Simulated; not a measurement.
Single points with r2SCAN, PAW, spin-restricted, at the geometries given.

Task: Which of them gave these results: no gap, pressure -13.8 GPa, largest force 0.04 eV/Å, largest positive Bader charge +1.37 e?
A.
CuF2 (500 eV, 7×7×10 mesh on the cell that ran, as a rule the primitive one, fermi-dirac 0.1 eV)
```
Cu F
1.0
     4.86589    0.00000    0.00000
     0.00000    4.86589    0.00000
     0.00000    0.00000    3.30532
Cu F
2 4
Direct
  0.00000 0.00000 0.00000
  0.50000 0.50000 0.50000
  0.30530 0.30530 0.00000
  0.19470 0.80530 0.50000
  0.69470 0.69470 0.00000
  0.80530 0.19470 0.50000
```
B.
NaCl (500 eV, 8×8×8 mesh on the cell that ran, as a rule the primitive one, fermi-dirac 0.1 eV)
Space group Fm-3m (No. 225). a = 5.707 Å, b = 5.707 Å, c = 5.707 Å, α = 90.00°, β = 90.00°, γ = 90.00°
```tsv
atom	site	symmetry	x	y	z
Na	4a	m-3m	0.0000	0.0000	0.0000
Cl	4b	m-3m	0.5000	0.0000	0.0000
```
C.
ThAs2 (500 eV, 5×5×2 mesh on the cell that ran, as a rule the primitive one, gaussian 0.065 eV)
```cif
data_structure
_symmetry_space_group_name_H-M 'P 1'
_symmetry_Int_Tables_number 1
_cell_length_a 4.1054
_cell_length_b 3.9705
_cell_length_c 8.5525
_cell_angle_alpha 91.141
_cell_angle_beta 89.341
_cell_angle_gamma 90.752
_cell_volume 139.36
loop_
_atom_site_label
_atom_site_type_symbol
_atom_site_fract_x
_atom_site_fract_y
_atom_site_fract_z
_atom_site_occupancy
As1 As 0.00451 0.00709 0.99306 1
As2 As 0.49286 0.49110 0.00773 1
As3 As 0.48427 0.00772 0.63764 1
As4 As 0.01999 0.49569 0.35708 1
Th1 Th 0.50828 0.00338 0.28433 1
Th2 Th 0.98746 0.49896 0.72152 1
```

Result: A. The others gave NaCl: gap 5.75 eV, -1.3 GPa; ThAs2: no gap, 5.2 GPa.

Origins: NaCl, a database entry at a rescaled volume; ThAs2, a known structure type with other elements, at an estimated volume; CuF2, a known structure type with other elements, at an estimated volume. Caveats for one or more cells: the k mesh is coarse if the cell is a metal; many states at the Fermi level without spin polarisation, so a magnetic state may lie lower.

Run times: 3 timed runs behind this (inputs of 2 to 6 atoms) needed 11 to 45 s of wall time each, on one thread (processor not recorded). The program was a development build.
